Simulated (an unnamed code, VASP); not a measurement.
# O: VASP beside the unnamed code

Contents of INCAR:

```
  PREC = Accurate
  ENCUT = 600
  EDIFF = 1E-6
  ISMEAR = 0
  SIGMA = 0.02
  LREAL = F
  LASPH = T
  NELM = 150
  ALGO = Normal
  ISIF = 3
  LWAVE = F
  LCHARG = F
  ISPIN = 2
  MAGMOM = 0.61 0.61
  LORBIT = 11
  IBRION = 2
  NSW = 70
  EDIFFG = -0.005
```

The input KPOINTS:

```
Automatic mesh
0
Gamma
  9 9 9
```

Contents of POSCAR:

```
O
1.0
    1.7637033856      1.0182746245      3.8818702962
   -1.7637033856      1.0182746245      3.8818702962
    0.0000000000     -2.0365492489      3.8818702962
O
2
Direct
    0.9476824978      0.9476824978      0.9476824978
    0.0523175022      0.0523175022      0.0523175022
```

Input for the unnamed code:

```yaml
crystal:
  lattice:
    - [1.7637033856, 1.0182746245, 3.8818702962]
    - [-1.7637033856, 1.0182746245, 3.8818702962]
    - [0.0, -2.0365492489, 3.8818702962]
  atoms:
    - { symbol: O, position: [0.9476824978, 0.9476824978, 0.9476824978], spin: 0.61 }
    - { symbol: O, position: [0.0523175022, 0.0523175022, 0.0523175022], spin: 0.61 }
basis:
  ecutwfc: 420
kpoints:
  mp_grid: { grid: [9, 9, 9] }
hamiltonian:
  xc: lda
scf:
  occupations: { method: gaussian, width: 0.02 }
output:
  forces: true
  stress: true
  eigenvalues: true
  populations: true
magnetization:
  spin_polarized: true
relax:
  adjacent_minimum: "off"
  f_tol: 0.005
  max_steps: 50
  cell: { stress_tol: 0.05 }
```

Alike in both runs: task relaxation of cell and atoms; functional LDA; k mesh 9 × 9 × 9; occupations gaussian, width 0.02 eV; collinear spin.

|  | VASP | unnamed code |
| --- | --- | --- |
| version | VASP 6.6.1 | unnamed code |
| potentials or method | VASP PAW LDA potentials, release 64 (O) | scalar-relativistic, plane waves, PAW |
| plane-wave cutoff (eV) | 600 | 420 |
| valence electrons in the cell | 12 | 12 |

|  | VASP | unnamed code | unnamed code less VASP |
| --- | --- | --- | --- |
| gap on the k mesh at the Fermi level, each at its own relaxed structure (eV) | 0.49 | 0.66 | +0.172 |
| net moment per atom (μB) | 1.00 | 1.00 | 0.000 |
| size of the moment on the site where the two differ most (μB) | 0.81 | 0.55 | -0.260 |
| relaxed volume (Å³/atom) | 14.65 | 15.26 | +0.607 |
| relaxed cell length with the largest relative difference (Å) | 3.897 | 3.934 | +0.0372 |
| energy change over the relaxation (meV/atom) | -34 | -24 | +9.9 |

Site moments also hang on the region over which each program counts them.

Caveats: the standard files for N, O and F lose accuracy on very short bonds; the volume moved by over 15 % (VASP); an odd mesh through Γ misses points on the zone boundary, where band edges often lie.

How long it took:

- unnamed code: 74 s of wall time on 1 thread of an Arm Neoverse V2, started by `dft run input.yaml --threads 1 --pin off --max-ram 2560MiB --backend cpu --events-out ev --progress --plain --runs-dir out`.

Each run was timed once on a host shared with other jobs, which can slow it. The unnamed code's time covers its whole relaxation, of 26 steps. The unnamed code was a development build. These times show the scale of the cost.
